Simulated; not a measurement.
## Cs2TiSi6O15: a ladder of calculations

Cell of run 1: a Materials Project structure (computed, not necessarily an observed phase), atoms as given.

Space group C2/c (No. 15); a = 13.4207, b = 7.4362, c = 15.2316 Å, β = 108.45°.

```
site  Wyckoff  site symmetry       x       y       z
  Cs       8f              1  0.3826  0.7594  0.5907
  Ti       4d             -1  0.2500  0.7500  0.0000
 Si7       8f              1  0.3209  0.9242  0.8308
 Si8       8f              1  0.1522  0.0363  0.6402
Si12       8f              1  0.4975  0.2286  0.8546
 O19       8f              1  0.4120  0.0745  0.8559
 O20       8f              1  0.2441  0.9505  0.7258
 O21       8f              1  0.4537  0.4167  0.8830
 O22       8f              1  0.6085  0.8223  0.4254
 O26       4e              2  0.5000  0.2496  0.7500
 O27       8f              1  0.7417  0.0805  0.0964
 O30       8f              1  0.8076  0.0514  0.9472
 O32       8f              1  0.3803  0.2678  0.3286
```

One atom of each set is listed; the run and its k-mesh use a cell of 48 atoms with edges of 7.67, 7.67, 15.23 Å.

All runs are DFT with the program (plane waves and PAW, scalar-relativistic unless spin–orbit coupling is named, Γ-centred meshes, Fermi–Dirac smearing where given) in this cell.

Run 1: PBE, atoms as given; 420 eV, 3×3×2 k-points, smearing 0.02 eV.
Run 2: r2SCAN, atoms as given; 500 eV, 3×3×2 k-points, smearing 0.02 eV.
Run 3: PBE, atoms as given; 300 eV, 3×3×2 k-points, smearing 0.02 eV; this cutoff lies below the one recommended for these PAW files.

Q: What does each run give, and what moves the gradients most?

A: 

```tsv
run	Cs V_zz (η)	O19 V_zz (η)	O20 V_zz (η)	O26 V_zz (η)
1	-9.49 (0.89)	9.56 (0.06)	9.21 (0.12)	9.72 (0.10)
2	-9.83 (0.94)	9.42 (0.06)	9.06 (0.12)	9.56 (0.10)
3	-9.52 (0.89)	9.13 (0.06)	8.80 (0.12)	9.29 (0.10)
```

V_zz in 10²¹ V/m²; 4 of the 13 sets of like atoms are followed. Against run 1, the gradient tensors on these sites move by at most 0.80 in run 2 (Cs), 0.44 in run 3 (O26). Taken one at a time, the functional (r2SCAN with its higher cutoff) moves the tensors on these sites by up to 0.80 (largest principal value of the change, on Cs), the cutoff by 0.44 (O26).

Without spin–orbit coupling (the program notes it for Cs) the gradients can shift by some per cent, and by up to a factor of two, as the program warns. In runs 1, 3 the atoms aren't at the calculated equilibrium (largest force 0.52, 0.52 eV/Å).

Timing: 3 timed runs behind this (inputs of 48 atoms) took 65 s to 3.2 min of wall time each, on one thread of Intel Xeon Platinum 8488C (Sapphire Rapids). Launch command: `dft run input.yaml --threads 1 --pin off --max-ram 3072MiB --backend cpu --events-out ev --progress --plain --runs-dir out`. The hosts were shared, so the times are rough. The program was a development build.
